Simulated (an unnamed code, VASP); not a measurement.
One calculation of BaO2, two programs

The input INCAR:

```
SYSTEM = BaO2
ALGO = Fast
EDIFF = 1E-6
ENCUT = 520
GGA = PE
ISIF = 2
ISMEAR = 0
LASPH = .TRUE.
LCHARG = .FALSE.
LREAL = .FALSE.
LWAVE = .FALSE.
NBANDS = 18
NELM = 100
PREC = Accurate
SIGMA = 0.05
```

The input KPOINTS:

```
k-points
0
G
  12 12 12
  0 0 0
```

POSCAR

```
BaO2
1.0
   -2.0475747294      2.0475747294      2.9208101980
    2.0475747294     -2.0475747294      2.9208101980
    2.0475747294      2.0475747294     -2.9208101980
Ba O
1 2
Direct
    0.0000000000      0.0000000000      0.0000000000
    0.3907000000      0.3907000000      0.0000000000
    0.6093000000      0.6093000000      0.0000000000
```

Input for the unnamed code:

```yaml
crystal:
  lattice:
    - [-2.0475747294, 2.0475747294, 2.920810198]
    - [2.0475747294, -2.0475747294, 2.920810198]
    - [2.0475747294, 2.0475747294, -2.920810198]
  atoms:
    - { symbol: Ba, position: [0.0, 0.0, 0.0] }
    - { symbol: O, position: [0.3907, 0.3907, 0.0] }
    - { symbol: O, position: [0.6093, 0.6093, 0.0] }
basis:
  ecutwfc: 420
kpoints:
  mp_grid: { grid: [12, 12, 12] }
hamiltonian:
  xc: pbe
scf:
  occupations: { method: gaussian, width: 0.05 }
output:
  forces: true
  stress: true
  eigenvalues: true
```

Alike in both runs: task single point; functional PBE; k mesh 12 × 12 × 12; occupations gaussian, width 0.05 eV; no spin polarisation.

|  | VASP | unnamed code |
| --- | --- | --- |
| version | VASP 6.6.1 | unnamed code |
| potentials or method | VASP PAW PBE potentials, release 64 (Ba_sv, O) | scalar-relativistic, plane waves, PAW |
| plane-wave cutoff (eV) | 520 | 420 |
| valence electrons in the cell | 22 | 22 |

The unnamed code gave:

```
gap on the k mesh at the Fermi level (eV)       : 1.03
least direct gap on the mesh (eV)               : 1.13
pressure (GPa)                                  : 21.1
largest component of the traceless stress (GPa) : 45.74
rms of the force components (eV/Å)              : 3.056
```

Q: What did VASP give for the same quantities?

A: gap on the k mesh at the Fermi level (eV): 0.88; least direct gap on the mesh (eV): 0.97; pressure (GPa): 25.0; largest component of the traceless stress (GPa): 52.24; rms of the force components (eV/Å): 3.176.

Atom by atom the forces differ by 0.121 eV/Å (rms over components).

Caveats: so large a pressure means that the cell lies far from this level's equilibrium, or that cutoff or potentials fall short (VASP); spin-orbit coupling is left out, which moves the levels of the heavy elements; forces of over 1 eV/Å show positions far from the minimum, so gaps and moduli don't describe the material at rest. As with any semilocal functional, this PBE gap is likely too small. A k mesh can miss the band edges.
